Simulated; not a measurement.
Notes on Rb₂PtC₂

```
C Pt Rb
1.0
     5.34730    0.00000    0.00000
    -2.67365    4.63089    0.00000
     0.00000    0.00000    5.20357
C Pt Rb
2 1 2
Cartesian
  0.0000 0.0000 1.9742
  0.0000 0.0000 3.2293
  0.0000 0.0000 0.0000
  -0.0003 3.0874 1.4351
  2.6739 1.5435 3.7684
```

Level: r2SCAN, no spin polarisation; 500 eV; 6×6×5 Γ-centred mesh; fermi-dirac occupations (width 0.1 eV); the program, fixed geometry.

- Formation energy: -0.16 eV an atom against the elements' usual phases (free molecules for gases, crystals otherwise, with no correction for O₂ or N₂), so it is bound against them; other compounds may still compete. Relaxing would lower it.
- Electronic structure: The gap is 1.32 eV, direct at the points sampled.
- Stress: The pressure is 0.8 GPa (compression positive), so with the atoms held at these fractions the cell would first expand; the forces are large, so a full relaxation may end otherwise.
- Forces: The largest is on C1 (and as large on other atoms): 0.85 eV/Å, components (0.00, 0.00, -0.85). It makes 180° with the line to a nearest neighbour, C2 at 1.26 Å, pointing away from it.

Origin: a database entry at a rescaled volume. Caveats: no spin-orbit coupling, which can shift this gap by tenths of an eV; the mesh misses a band edge that the path finds.

Cost: the run behind this (5 atoms in its input) took 75 s of wall time on one thread (processor not recorded). The program was a development build.
